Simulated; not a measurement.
**LuF3 (P-3m1): zero-pressure volume and bulk modulus with LDA**

An exercise on one series of results from a longer session: the logs are not shown, and one member is left open.

Program: an electronic-structure code. Level of theory: DFT LDA, scalar-relativistic, plane waves, PAW. These are calculated values, not measurements.

1 further run of the same task is left out (set aside as unsound or not needed).

**The starting structure**

Symmetry: P-3m1, No. 164, trigonal system. Conventional cell: a = 3.806 Å, b = 3.806 Å, c = 4.229 Å, α = 90.00°, β = 90.00°, γ = 120.00°. Around F (site symmetry 3m) lie 3 Lu at 2.26 Å. F (site symmetry -3m) has 2 Lu at 2.11 Å as nearest neighbours. Lu (site symmetry -3m) has 8 F at 2.11 to 2.26 Å as nearest neighbours.

Structure file:

```
F Lu
1.0
     3.80615    0.00000    0.00000
    -1.90308    3.29622    0.00000
     0.00000    0.00000    4.22874
F Lu
3 1
Direct
  0.33333 0.66667 0.62706
  0.66667 0.33333 0.37294
  0.00000 0.00000 0.00000
  0.00000 0.00000 0.50000
```

An earlier run on this cell at PBE gave 7.85 GPa at 13.263 Å³/atom (8×8×6 mesh), gap on the mesh 6.85 eV. The cell is compressed at this level.

Set-up of the first run:

The input, input.yaml:

```yaml
crystal:
  lattice:
    - [3.8061502721, 0.0, 0.0]
    - [-1.903075136, 3.2962228263, 0.0]
    - [0.0, 0.0, 4.2287375103]
  atoms:
    - { symbol: F, position: [0.3333333333, 0.6666666667, 0.6270647787] }
    - { symbol: F, position: [0.6666666667, 0.3333333333, 0.3729352213] }
    - { symbol: F, position: [0.0, 0.0, 0.0] }
    - { symbol: Lu, position: [0.0, 0.0, 0.5] }
basis:
  ecutwfc: 420
  ecutrho_ratio: 4
kpoints:
  mp_grid: { grid: [8, 8, 6] }
hamiltonian:
  xc: lda
scf:
  occupations: { method: gaussian, width: 0.05 }
output:
  forces: true
  stress: true
  eigenvalues: true
relax:
  f_tol: 0.02
  max_steps: 40
  cell: { stress_tol: 0.2, fix: [volume] }
```

The run is started by

```
$ dft run input.yaml --threads 4 --pin off --max-ram 6144MiB --backend cpu --events-out ev --progress --plain --runs-dir out
```

Steps of the session up to this table: At the given cell; Stepping to 13.187 Å³/atom; Stepping to 13.166 Å³/atom; Volume × 0.98 of the new zero; Volume × 1.02 of the new zero; Volume × 0.96 of the new zero; Volume × 1.04 of the new zero.

One table of the session follows, with a row left open; its other results are not shown here.

It belongs to the step «Energy and pressure against volume». 

| volume (Å³/atom) | energy (meV/atom) | pressure (GPa) |
| --- | --- | --- |
| 12.639 | 6.78 | 4.32 |
| 12.902 | 1.55 | 2.00 |
| 13.166 | 0.00 | -0.04 |
| 13.429 | ? | ? |
| 13.692 | 6.37 | -3.72 |

Q: Estimate the row for volume (Å³/atom) = 13.429 from the others.

Worked estimate for «energy (meV/atom)». A straight line through the neighbours (13.166, 0.00) and (13.692, 6.37) gives 0.00 + (6.37 − 0.00) × (13.429 − 13.166) / (13.692 − 13.166) = 3.19; a parabola fitted to 3 rows on both sides gives 1.61.

As computed: energy (meV/atom): 1.67; pressure (GPa): -2.00. In «energy (meV/atom)» the line misses by +1.52 and the parabola by -0.06.

Wall time of the runs with 4 atoms in the input, where recorded: PBE fixed-volume relaxation, 5.9 s; LDA fixed-volume relaxation (7 runs), 4.4 to 6.4 s each. They ran on 4 threads of Arm Neoverse V1. The times give a sense of scale, and aren't a controlled comparison. The hosts were shared, so the times are rough. The program was a development build.
